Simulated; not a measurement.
This was printed by a script on the DFT code, driven from Python, for a comparison of functionals at one structure of Cd2SeS, space group P3m1. What did the script look like? Use (first run): PBEsol, PAW, cutoff 490 eV, 6×6×4 k-points, fixed occupations. The script varies functional: pbesol, blyp, lda.

```
Cd Se S
1.0
     4.29765    0.00000    0.00000
    -2.14883    3.72188    0.00000
     0.00000    0.00000    7.00787
Cd Se S
2 1 1
Direct
  0.00000 0.00000 0.49023
  0.33333 0.66667 0.00964
  0.33333 0.66667 0.62575
  0.00000 0.00000 0.12238
```

```console
$ python run_xc.py
  functional   F/atom (eV)    iterations  gap by band count (eV)      k-points
      pbesol   -5669.88470             8                   0.561            24
        blyp   -5732.41854             7                   0.605            24
         lda   -5622.66967             8                   0.411            24
```

One script that gives this output:

`run_xc.py`:
```python
import warnings

import dft

warnings.simplefilter("ignore", dft.DeckWarning)

system = (
    dft.Lattice.of((4.297652, 0.0, 0.0), (-2.148826, 3.721876, 0.0), (0.0, 0.0, 7.007873))
    .atom("Cd", (0.0, 0.0, 0.490227))
    .atom("Cd", (1 / 3, 2 / 3, 0.009644))
    .atom("Se", (1 / 3, 2 / 3, 0.625746))
    .atom("S", (0.0, 0.0, 0.122382))
)

setup = system.calculation()
setup = setup.pseudopotentials("paw")
setup = setup.basis(18 * dft.Ha).kpoints(6, 6, 4, center="gamma")
setup = setup.occupations("Fixed")
setup = setup.band_table()

rows = []
for value in ["pbesol", "blyp", "lda"]:
    rep = setup.functional(value).run(threads=1, backend="cpu").report
    rows.append((value, rep["free_energy_ev"] / len(rep["lattice"]["sites"]), rep["n_iterations"], rep["gap_by_band_count_ev"], rep["n_kpoints"]))

print("  functional   F/atom (eV)    iterations  gap by band count (eV)      k-points")
for row in rows:
    print(f"{str(row[0]):>12s}  {row[1]:12.5f}  {row[2]:12d}  {row[3]:22.3f}  {row[4]:12d}")
```

Semilocal gaps usually lie well under measured ones. This cell is a computed structure, which may not be the phase found in nature. Levels are Kohn-Sham eigenvalues on this mesh, without spin-orbit coupling. Total energies of different functionals can't be compared; pressures, moments and gaps at this one structure can. Hardware and time: 19 s on 1 thread of Intel(R) Xeon(R) Processor @ 2.30GHz, with other jobs on the host, peak memory 0.58 GiB.
